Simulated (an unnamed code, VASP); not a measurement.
## Two plane-wave programs on AlPt3

Contents of INCAR:

```
SYSTEM = AlPt3
  PREC = Accurate
  ENCUT = 520
  EDIFF = 1E-7
  ISMEAR = -1
  SIGMA = 0.05
  LREAL = .False.
  LASPH = .True.
  NELM = 100
  ALGO = Normal
  ISIF = 2
  LWAVE = .False.
  LCHARG = .False.
  GGA = PE
  NBANDS = 24
```

Contents of KPOINTS:

```
Automatic mesh
0
Gamma
  7 7 7
  0 0 0
```

Contents of POSCAR:

```
AlPt3
1.0
    3.9662242805      0.0000000000      0.0000000000
    0.0000000000      3.9662242805      0.0000000000
    0.0000000000      0.0000000000      3.9662242805
Pt Al
3 1
Direct
    0.5000000000      0.0000000000      0.5000000000
    0.5000000000      0.5000000000      0.0000000000
    0.0000000000      0.5000000000      0.5000000000
    0.0000000000      0.0000000000      0.0000000000
```

File input.yaml:

```yaml
crystal:
  lattice:
    - [3.9662242805, 0.0, 0.0]
    - [0.0, 3.9662242805, 0.0]
    - [0.0, 0.0, 3.9662242805]
  atoms:
    - { symbol: Pt, position: [0.5, 0.0, 0.5] }
    - { symbol: Pt, position: [0.5, 0.5, 0.0] }
    - { symbol: Pt, position: [0.0, 0.5, 0.5] }
    - { symbol: Al, position: [0.0, 0.0, 0.0] }
hamiltonian:
  xc: pbe
  pseudopotentials: { kind: paw }
kpoints:
  mp_grid: { grid: [7, 7, 7] }
scf:
  occupations: { method: fermi_dirac, width: 0.05 }
output:
  forces: true
  stress: true
  eigenvalues: true
```

Change from the starting cell: volume scaled by 1.06.

Alike in both runs: task single point; functional PBE; k mesh 7 × 7 × 7; occupations fermi-dirac, width 0.05 eV; no spin polarisation.

|  | VASP | unnamed code |
| --- | --- | --- |
| version | VASP 6.6.1 | unnamed code |
| potentials or method | VASP PAW PBE potentials, release 64 (Pt, Al) | unnamed-code PAW |
| plane-wave cutoff (eV) | 520 | 420 |
| valence electrons in the cell | 33 | 57 |

```csv
,VASP,unnamed code,unnamed code less VASP
gap on the k mesh at the Fermi level (eV),none,none,-
pressure (GPa),-7.6,-7.3,+0.34
```

A gap of «none» marks a metal or a gap that the smearing closes. With one functional, cell and mesh, what is left measures potentials, basis and numerics. The two sets of potentials don't hold the same shells in valence.

Spin-orbit coupling is left out, which matters for the levels of Pt.

Run times:

- unnamed code: 1 s of wall time on 2 threads of an Arm Neoverse V2, started by `dft run input.yaml --threads 2 --pin off --max-ram 5120MiB --backend cpu --events-out ev --progress --plain --runs-dir out`.

Each time is that of a single run on a shared host, so it is rough. A time includes anything else that the run computed. The unnamed code was a development build.
